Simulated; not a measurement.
AlAs: the effect of target pressure

Crystal: AlAs.

```
As Al
1.0
     0.00000    2.83040    2.83040
     2.83040    0.00000    2.83040
     2.83040    2.83040    0.00000
As Al
1 1
Direct
  0.75000 0.75000 0.75000
  0.00000 0.00000 0.00000
```

Alike in all runs:

| Quantity | Value |
| --- | --- |
| Program | unnamed code |
| Task | relaxation of cell and atoms |
| Functional | PBEsol |
| Potentials or basis | all-electron LAPW, scalar-relativistic |
| Basis error allowed | 0.001 eV/atom |
| k mesh | 8 × 8 × 8 |
| Occupations | fermi-dirac, width 0.05 eV |
| Spin | no spin polarisation |

Each run relaxes the cell or the atoms first.

Problem. One run gave: relaxed volume 20.46 Å³/atom; gap on the mesh 1.14 eV. Which target pressure did it use?
A. 30 GPa
B. 0 GPa
C. 20 GPa
D. 10 GPa
E. 5 GPa

Solution. D.

```tsv
target pressure	relaxed volume (Å³/atom)	gap on the mesh (eV)
0 GPa	22.84	1.34
5 GPa	21.49	1.23
10 GPa	20.46	1.14
20 GPa	18.93	0.97
30 GPa	17.81	0.82
```

Caveats: the volume moved by over 15 % (some runs).

A k mesh can miss the band edges.

Time and hardware: 5 timed runs behind this (PBEsol cell relaxation; inputs of 2 atoms) needed 10 to 19 s of wall time each (median 16 s), on one thread of Intel Xeon 6975P-C (Granite Rapids). The hosts were shared with other jobs. The program was a development build.
